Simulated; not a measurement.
Crystal: TiSe2.

```
Se Ti
1.0
     3.53600    0.00000    0.00000
    -1.76800    3.06227    0.00000
     0.00000    0.00000    6.00400
Se Ti
2 1
Direct
  0.66667 0.33333 0.74480
  0.33333 0.66667 0.25520
  0.00000 0.00000 0.00000
```

Below is the output of the program for this cell. Logs are shortened: lines on timing, memory, paths and dates and some standing lists are left out, and cuts for length are marked.

```text
Warning: RAYON_NUM_THREADS=2 ignored (pool sized by the plan → 2); use --threads N
scf.n_extra_bands = 7 over 44 filled bands (N_el = 44.0): the run solves 51 bands
Engine: dft, x86_64-unknown-linux-gnu
Pseudopotentials: kind: paw_fr
Pseudopotential: Se, paw_fr, valence charge 16, recommended cutoff 420 eV (normal), Se.paw#standard-fr
Pseudopotential: Ti, paw_fr, valence charge 12, recommended cutoff 420 eV (normal), Ti.paw#standard-fr
Functional definition: PBEsol
  exchange = pbesol_x
  correlation = pbesol_c
non-collinear run that drives no moment, with spin-orbit: no starting moment large enough to seed its density (crystal.atoms[].spin), no starting occupations that ask for one, no magnetisation constraint and no magnetic field, so the semilocal B_xc is pinned to zero
Crystal: 3 atoms, lattice volume = 65.012 Å³
Basis set: ecut = 420 eV, 1287 PW (Γ), exchange–correlation on 48×48×90 points (8 copies of the dense FFT grid, shifted against one another)
Bands: 51, of which v1, the nominal top of the filled ones, is band 44 counted from 1 (43 counted from 0)
Symmetry: 12 space group operations + 12 with time reversal
Magnetic group: BNS 164.86 (UNI 1316), of the structure as read, at distance tolerance 4.0e-5 Å
k-points: 28 of 196
[... 37 lines left out ...]
E sigma→0 (E₀):  -13326.107754 eV
Entropy (-TS):   -0.009585 eV (-3.195 meV/atom)
Fermi energy:    9.540526 eV
--- Per-component energies (eV) ---
  E_band       = -927.355685
  E_kinetic    = 508.864405
  E_local      = -5783.783966  (includes V_loc(G=0)·N_el)
  E_nonlocal   = -1176.958491
  E_hartree    = 2788.341700
  E_xc         = -304.103516
  E_vxc        = -318.667181  (∫ρ·V_xc dr)
  E_paw        = -4757.979446  (= ΣΔE_a)
  E_vpaw       = 266.507566  (= ΣTr[D̂ρ^β])
  E_aug_tail   = -0.001094  (compensation charges beyond the density's cutoff)
  E_ewald      = -4602.646816
  E_core_change = 2.164264  (= ΣΔE_core)
  E_smearing   = -0.009585  (= −TS)
  E_closure    = 0.000000  (closes the sum)
  Σ components = -13326.112547   (vs F -13326.112547, Δ=0.00e0)
--- Forces (eV/Å), atoms counted from 1 ---
  atom   1  Se     0.00000000     0.00000000     0.08900044
  atom   2  Se    -0.00000000    -0.00000000    -0.08900044
  atom   3  Ti     0.00000000     0.00000000     0.00000000
  max |Σ_I F_I| component: 1.39e-17 eV/Å
--- Stress (GPa, compression-positive) ---
       -2.891290       0.000000      -0.000000
       -0.000000      -2.891290      -0.000000
       -0.000000      -0.000000      -1.254639
  P = ⅓ Tr σ = -2.3457 GPa (-23.457 kbar)
--- Band table (eV; the first three rows and the last of 28) ---
  k-point 0: bands = ["-47.7856", "-47.7856", "-38.3365", "-38.3365", "-38.3365", "-38.3365", "-38.3299", "-38.3299", "-38.3294", "-38.3294", "-37.4440", "-37.4440", "-37.4438", "-37.4438", "-37.4394", "-37.4394", "-37.4389", "-37.4389", "-37.4339", "-37.4339", "-37.4334", "-37.4334", "-24.5568", "-24.5568", "-23.9028", "-23.9028", "-23.8928", "-23.8928", "-4.4384", "-4.4384", "-2.9971", "-2.9971", "4.1411", "4.1411", "7.1599", "7.1599", "7.3012", "7.3012", "9.5405", "9.5405", "9.9923", "9.9923", "9.9971", "9.9971", "10.0302", "10.0302", "10.1719", "10.1719", "10.1873", "10.1873", "12.7954"]
  k-point 1: bands = ["-47.7856", "-47.7856", "-38.3365", "-38.3365", "-38.3364", "-38.3364", "-38.3299", "-38.3299", "-38.3294", "-38.3294", "-37.4441", "-37.4441", "-37.4437", "-37.4437", "-37.4394", "-37.4394", "-37.4390", "-37.4390", "-37.4339", "-37.4339", "-37.4335", "-37.4335", "-24.5568", "-24.5568", "-23.9028", "-23.9028", "-23.8928", "-23.8928", "-4.2928", "-4.2928", "-3.2360", "-3.2360", "4.7116", "4.7116", "7.1883", "7.1883", "7.3276", "7.3276", "8.3181", "8.3181", "9.7523", "9.7523", "9.9868", "9.9868", "9.9886", "9.9886", "10.0741", "10.0741", "10.6407", "10.6407", "12.9567"]
  k-point 2: bands = ["-47.7856", "-47.7856", "-38.3365", "-38.3365", "-38.3364", "-38.3364", "-38.3297", "-38.3297", "-38.3296", "-38.3296", "-37.4441", "-37.4441", "-37.4437", "-37.4437", "-37.4393", "-37.4393", "-37.4390", "-37.4390", "-37.4337", "-37.4337", "-37.4336", "-37.4336", "-24.5568", "-24.5568", "-23.9028", "-23.9028", "-23.8928", "-23.8928", "-4.0391", "-4.0391", "-3.5772", "-3.5772", "5.7436", "5.7436", "6.9084", "6.9084", "7.2208", "7.2208", "7.3551", "7.3551", "9.6390", "9.6390", "9.9620", "9.9620", "9.9799", "9.9799", "9.9822", "9.9822", "10.7514", "10.7514", "13.1156"]
  k-point 27: bands = ["-47.7777", "-47.7777", "-38.3358", "-38.3358", "-38.3356", "-38.3356", "-38.3296", "-38.3296", "-38.3293", "-38.3293", "-37.4429", "-37.4429", "-37.4428", "-37.4428", "-37.4394", "-37.4394", "-37.4389", "-37.4389", "-37.4333", "-37.4333", "-37.4330", "-37.4330", "-24.5898", "-24.5898", "-23.9564", "-23.9564", "-23.9057", "-23.9057", "-2.7406", "-2.7406", "-2.6830", "-2.6830", "5.0153", "5.0153", "5.1477", "5.1477", "6.1433", "6.1433", "6.5374", "6.5374", "7.4803", "7.4803", "7.5357", "7.5357", "10.5116", "10.5116", "10.6911", "10.6911", "11.0086", "11.0086", "12.6088"]
```

**Question.** Write the input and the command behind it.

**Answer.** Band structure with PBEsol, spin-orbit coupling, no magnetisation. The files as run (others can give the same):

input.yaml
```yaml
crystal:
  lattice:
    - [3.536, 0.0, 0.0]
    - [-1.768, 3.0622658278, 0.0]
    - [0.0, 0.0, 6.004]
  atoms:
    - { symbol: Se, position: [0.6666666667, 0.3333333333, 0.7448] }
    - { symbol: Se, position: [0.3333333333, 0.6666666667, 0.2552] }
    - { symbol: Ti, position: [0.0, 0.0, 0.0] }
hamiltonian:
  xc: pbesol
  pseudopotentials: { kind: paw_fr }
magnetization:
  noncollinear: true
  spin_orbit: true
kpoints:
  mp_grid: { grid: [7, 7, 4] }
  band_path:
    path:
      - [[0.0, 0.0, 0.0], [0.5, 0.0, 0.0], [0.3333333333, 0.3333333333, 0.0], [0.0, 0.0, 0.0], [0.0, 0.0, 0.5], [0.5, 0.0, 0.5], [0.3333333333, 0.3333333333, 0.5], [0.0, 0.0, 0.5]]
      - [[0.5, 0.0, 0.5], [0.5, 0.0, 0.0]]
      - [[0.3333333333, 0.3333333333, 0.0], [0.3333333333, 0.3333333333, 0.5]]
    npoints: 14
scf:
  occupations: { method: fermi_dirac, width: 0.05 }
  n_extra_bands: 7
output:
  forces: true
  stress: true
  eigenvalues: true
  fatbands: true
  write_density: true
  write_potential: true
  elf: true
  volumetric_format: npy
```

Potentials or basis: built-in PAW.
Launch:
```sh
$ dft run input.yaml --threads 2 --pin off --max-ram 5632MiB --backend cpu --events-out ev --progress --plain --runs-dir out
```

Caveat: this functional lacks dispersion, which binds the layers, so the pressure and a relaxed spacing across them are unreliable; the PAW data sets come from PBE, with cores solved anew for the run's functional, which leaves a small shift of forces and pressure.

The PBEsol band structure with spin-orbit coupling behind this (3 atoms in its input) took 94 s on 2 threads of Intel Xeon at 2.5 GHz (Skylake/Cascade Lake), with a peak memory of 0.81 GiB. The host was shared, and the program was a development build.
